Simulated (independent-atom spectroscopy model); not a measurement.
# Ion backscattering of TiRu

Material: TiRu, density 8.574 g/cm³ (from a cell in the Crystallography Open Database). Simulated ion backscattering from a thin film (Rutherford cross sections with L'Ecuyer screening, mean atomic weights, no energy loss or resonances); ideal resolution, and atoms about as light as the ion give no peak.

Conditions: 2 MeV ⁴He ions, scattering angle 165°.

```csv
energy (keV),assignment,relative intensity,kinematic factor,cross section (b/sr)
1438,Ti,24.9,0.7192,0.638
1711,Ru,100.0,0.8557,2.57
```

Q: How do the shares of the listed intensity compare with the atomic fractions?

A: Ru: 80.1 % of the intensity, 50.0 % of the atoms; Ti: 19.9 % of the intensity, 50.0 % of the atoms. The Rutherford cross section grows roughly as Z².
